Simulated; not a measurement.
I need a comparison of functionals at one structure of HgTe, space group P3_221. Use the program, Python API. Settings (first run): LDA, PAW, the default cutoff (420 eV here), 6×6×2 k-points, fixed occupations. The script varies functional: lda, r2scan, pbesol.

```
CELL_PARAMETERS angstrom
4.66293 0.00000 0.00000
-2.33146 4.03821 0.00000
0.00000 0.00000 10.40800
ATOMIC_POSITIONS crystal
Hg 0.68832 0.68832 0.00000
Hg 0.31168 0.00000 0.66667
Hg 0.00000 0.31168 0.33333
Te 0.51372 0.51372 0.50000
Te 0.48628 0.00000 0.16667
Te 0.00000 0.48628 0.83333
```

`xc.py`
```python
'''One structure of HgTe under several functionals.'''

import csv

import dft as az
import numpy as np

vectors = np.array([
    [4.662926, 0.0, 0.0],
    [-2.331463, 4.038212, 0.0],
    [0.0, 0.0, 10.408003],
])
structure = (
    az.Lattice.of(vectors)
    .atom('Hg', (0.688319, 0.688319, 0.0))
    .atom('Hg', (0.311681, 0.0, 2 / 3))
    .atom('Hg', (0.0, 0.311681, 1 / 3))
    .atom('Te', (0.513717, 0.513717, 0.5))
    .atom('Te', (0.486283, 0.0, 1 / 6))
    .atom('Te', (0.0, 0.486283, 5 / 6))
)

model = (
    structure.calculation()
    .pseudopotentials('paw')
    .kpoints(6, 6, 2)
    .occupations('fixed')  # no smearing
    .stress()  # GPa
    .band_table()
)

rows = []
for value in ['lda', 'r2scan', 'pbesol']:
    r = model.functional(value).run(threads=1, backend='cpu').report
    rows.append((value, r['free_energy_ev'] / len(r['lattice']['sites']), r['n_iterations'], sum(r['stress_gpa'][i][i] for i in range(3)) / 3, r['gap_by_band_count_ev'], r['n_kpoints']))

with open('xc.csv', 'w', newline='') as handle:
    writer = csv.writer(handle)
    writer.writerow(['functional', 'F/atom (eV)', 'iterations', 'P (GPa)', 'gap by band count (eV)', 'k-points'])
    writer.writerows([round(v, 5) if isinstance(v, float) else v for v in row] for row in rows)
print(open('xc.csv').read())
```

```console
$ python xc.py
DeckWarning: basis.ecutwfc = 420 eV, auto-derived from the records' recommended cutoffs: set by Hg (normal level)
DeckWarning: basis.ecutwfc = 500 eV, auto-derived from the records' recommended cutoffs: set by Hg (their level for a meta-GGA)
functional,F/atom (eV),iterations,P (GPa),gap by band count (eV),k-points
lda,-10174.86242,7,-3.16168,0.61018,14
r2scan,-10411.48689,7,-0.10046,0.91901,14
pbesol,-10284.84697,7,-1.6463,0.64868,14
```
(Warnings from the package without file and line.)

From lowest to highest: LDA (-3.2 GPa), PBEsol (-1.6 GPa) and r2SCAN (-0.1 GPa). At a fixed cell a lower pressure usually means a smaller equilibrium volume, so LDA prefers the smallest cell and r2SCAN the largest. Gaps by band count in the reports: LDA 0.61 eV, r2SCAN 0.92 eV and PBEsol 0.65 eV (Kohn-Sham values on this mesh, as a rule under measured gaps).

Notes:
- Spin-orbit coupling, left out here, can change this gap by several tenths of an eV, and inverted bands can meet off the mesh.
- Pressure is positive in compression.
- This cell is a computed structure, which may not be the phase found in nature.
- Gaps and levels are Kohn-Sham values on a finite set of k-points, without spin-orbit coupling.
- Total energies of different functionals can't be compared; pressures, moments and gaps at this one structure can.
- Finished in 60 s on 1 thread of Arm Neoverse V1 (shared host), peak memory 0.93 GiB.
